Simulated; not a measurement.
## Could YB$_{6}$ exist in this structure?

Plane-wave DFT with scalar-relativistic PAW potentials. The crystal relaxes under PBE to Pm-3m with a = 4.098 Å, 9.83 Å³/atom. No spin polarisation.

```cif
data_structure
_symmetry_space_group_name_H-M 'Pm-3m'
_symmetry_Int_Tables_number 221
_cell_length_a 4.0978
_cell_length_b 4.0978
_cell_length_c 4.0978
_cell_angle_alpha 90.000
_cell_angle_beta 90.000
_cell_angle_gamma 90.000
_cell_volume 68.81
loop_
_atom_site_label
_atom_site_type_symbol
_atom_site_symmetry_multiplicity
_atom_site_Wyckoff_symbol
_atom_site_fract_x
_atom_site_fract_y
_atom_site_fract_z
_atom_site_occupancy
Y1 Y 1 a 0.00000 0.00000 0.00000 1
B1 B 6 f 0.19891 0.50000 0.50000 1
```

**Question.** Test it against the elements, against displacements at the zone centre and against strain.

**Answer.**
- Energy over the elements: -0.404 eV/atom (PBE, standard states in the same functional, gases uncorrected)
- Optical modes at Γ: all 18 real, 110 to 1389 cm⁻¹ (LDA, no gap at this level, so no LO-TO term)
- Least eigenvalue of the elastic tensor: 37 GPa (LDA, smearing 0.15 eV on a cell relaxed with it; where the run has no gap this value hangs on mesh and smearing)

It passes all three tests. So it is a local minimum against everything tried and bound against the elements. Modes at other wave vectors, other structures and decomposition into other compounds weren't tested here. The modes and the tensor belong to cells relaxed at their own level (9.43 Å³/atom for the tensor), not to the cell shown; modes and shear constants soften as a cell grows, so the larger cell shown may fail a test that the smaller one passes.

Timing: 7 timed runs behind this took 0.82 s to 1.9 min of wall time each (median 7.2 s), on 1 to 8 threads of Arm Neoverse V1 (where recorded). For example: PBE cell relaxation (7 atoms), 10 s on 2 threads; LDA phonon run, 61 s on 2 threads; LDA elastic-constant run (7 atoms), 1.9 min on 2 threads. Each time covers all that its run computed. Some hosts were shared, and the program was a development build.
